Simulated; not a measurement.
A plane-wave DFT run (scalar-relativistic PAW potentials unless the input names others): input and command.

```yaml
crystal:
  lattice:
    - [0.0, 0.0, 9.1345598948]
    - [0.0, 8.4107882824, -4.5672799474]
    - [-11.7847581484, 0.0, 0.0]
  atoms:
    - { symbol: Sn, position: [0.3435084892, 0.3758169819, 0.396994414] }
    - { symbol: Sn, position: [0.8756160623, 0.3761609401, 0.3754344764] }
    - { symbol: Sn, position: [0.6244551222, 0.8738390599, 0.3754344764] }
    - { symbol: Sn, position: [0.0926915072, 0.8741830181, 0.396994414] }
    - { symbol: Sn, position: [0.4949325003, 0.125, 0.1180369004] }
    - { symbol: Sn, position: [-0.0146492013, 0.125, 0.1127867037] }
    - { symbol: Sn, position: [0.7416190766, 0.6196516263, 0.126820899] }
    - { symbol: Sn, position: [0.2469674504, 0.6303483737, 0.126820899] }
    - { symbol: Sn, position: [0.4154347487, 0.125, 0.5868099714] }
    - { symbol: Sn, position: [0.8478382707, 0.125, 0.6019104866] }
    - { symbol: Sn, position: [0.6098275311, 0.617250505, 0.6095498905] }
    - { symbol: Sn, position: [0.1175770261, 0.632749495, 0.6095498905] }
    - { symbol: Sn, position: [0.292231848, 0.4309532292, 0.9307579992] }
    - { symbol: Sn, position: [0.7498021939, 0.379816584, 0.8725857289] }
    - { symbol: Sn, position: [0.4949856099, 0.870183416, 0.8725857289] }
    - { symbol: Sn, position: [0.9862786188, 0.8190467708, 0.9307579992] }
    - { symbol: Se, position: [0.4147710789, 0.125, 0.883329415] }
    - { symbol: Se, position: [0.8238301127, 0.125, 0.8399619379] }
    - { symbol: Se, position: [0.6032938209, 0.6230258944, 0.8446170741] }
    - { symbol: Se, position: [0.1052679265, 0.6269741056, 0.8446170741] }
    - { symbol: Se, position: [0.5453429255, 0.125, 0.3661471079] }
    - { symbol: Se, position: [0.0254086544, 0.125, 0.3445428091] }
    - { symbol: Se, position: [0.7815360442, 0.6199559724, 0.3579060829] }
    - { symbol: Se, position: [0.2865800718, 0.6300440276, 0.3579060829] }
    - { symbol: Se, position: [0.1856029879, 0.3772316306, 0.6211833618] }
    - { symbol: Se, position: [0.7177335934, 0.383307658, 0.6366431381] }
    - { symbol: Se, position: [0.4594259355, 0.866692342, 0.6366431381] }
    - { symbol: Se, position: [0.9333713573, 0.8727683694, 0.6211833618] }
    - { symbol: Se, position: [0.4141314047, 0.374126187, 0.1431403781] }
    - { symbol: Se, position: [0.9103992733, 0.378706683, 0.1392724265] }
    - { symbol: Se, position: [0.6566925902, 0.871293317, 0.1392724265] }
    - { symbol: Se, position: [0.1650052177, 0.875873813, 0.1431403781] }
    - { symbol: Sn, position: [0.1399901511, 0.125, 0.7866629291] }
  host:
    lattice:
      - [11.7847581484, 0.0, 0.0]
      - [0.0, 4.2053941412, 0.0]
      - [0.0, 0.0, 4.5672799474]
    atoms:
      - { symbol: Sn, position: [0.6211841701, 0.75, 0.3836029433] }
      - { symbol: Sn, position: [0.8788158299, 0.25, 0.8836029433] }
      - { symbol: Sn, position: [0.3788158299, 0.25, 0.6163970567] }
      - { symbol: Sn, position: [0.1211841701, 0.75, 0.1163970567] }
      - { symbol: Se, position: [0.1451509846, 0.25, 0.5239132406] }
      - { symbol: Se, position: [0.6451509846, 0.25, 0.9760867594] }
      - { symbol: Se, position: [0.3548490154, 0.75, 0.0239132406] }
      - { symbol: Se, position: [0.8548490154, 0.75, 0.4760867594] }
basis:
  ecutwfc: 420
  xc_grid: 2
kpoints:
  mp_grid: { grid: [2, 2, 2], shift: [0.0, 0.0, 0.0] }
hamiltonian:
  xc: pbe
scf:
  occupations: { method: gaussian, width: 0.01 }
  max_iter: 50
output:
  forces: true
  eigenvalues: true
ENCUT: 60
```

```bash
dft run input.yaml --threads 4 --pin off --max-ram 10240MiB --backend cpu --events-out ev --progress --plain --runs-dir out
```

Task: What is wrong with this input?

Result: The program refuses it, because of a keyword of another program (ENCUT: not typed → 60). Without that key it is accepted.

Abridged log:
```
Error: YAML parse error: error: line 67 column 1: unknown field `ENCUT`, expected one of crystal, accuracy, basis, kpoints, hamiltonian, magnetization, projection, total_charge, correlation, batch, efield, external_charges, scf, relax, neb, saddle, md, ramp, phonons, dielectric, real_time, elastic, magnetic_configurations, gw, evaluate, workflow, output, checkpoint, execution
  --> <input>:67:1
   |
65 |   forces: true
66 |   eigenvalues: true
67 | ENCUT: 60
   | ^ unknown field `ENCUT`, expected one of crystal, accuracy, basis, kpoints, hamiltonian, magnetization, projection, total_charge, correlation, batch, efield, external_charges, scf, relax, neb, saddle, md, ramp, phonons, dielectric, real_time, elastic, magnetic_configurations, gw, evaluate, workflow, output, checkpoint, execution
```